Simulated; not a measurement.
Input of a run:

input.yaml

```yaml
crystal:
  lattice:
    - [0.0, 2.179, 2.179]
    - [2.179, 0.0, 2.179]
    - [2.179, 2.179, 0.0]
  atoms:
    - { symbol: Si, position: [0.0, 0.0, 0.0] }
    - { symbol: C, position: [0.75, 0.75, 0.75] }
kpoints:
  mp_grid: { grid: [10, 10, 10] }
scf:
  occupations: { method: gaussian, width: 0.022 }
hamiltonian:
  xc: pbe
  pseudopotentials: { kind: all_electron, lapw: { basis_error: 0.001 } }
output:
  forces: true
  stress: true
  eigenvalues: true
```

Potentials or basis: all-electron LAPW, scalar-relativistic.

Command:

```sh
$ dft run input.yaml --threads 1 --pin off --max-ram 3072MiB --backend cpu --events-out ev --progress --plain --runs-dir out
```

Task: Predict the band gap on the k mesh.

Result: 1.36 eV, indirect (least direct gap 4.55 eV).

Task: What does it give for the pressure?

Result: 3.3 GPa.

**Experimental background.**

“Insight into the structural, elastic and electronic properties of a new orthorhombic 6O-SiC polytype”, 2020, pmc:7200658 quotes, for a bulk crystal of SiC: band gap 2.4 eV (indirect).

Against the measured gap of SiC, 2.4 eV (indirect; quoted in “Insight into the structural, elastic and electronic properties of a new orthorhombic 6O-SiC polytype”, 2020, pmc:7200658), the calculated 1.36 eV is off by -1.04 eV. The value is that of PBE on a finite k mesh, which can miss the band edges, without temperature or zero-point motion. Semilocal functionals fall short of measured gaps as a rule.

Time and hardware: the PBE single point behind this (2 atoms in its input) took 7.8 s of wall time on one thread of Arm Neoverse V1, with a peak memory of 0.28 GiB. The host was shared with other jobs. The program was a development build.
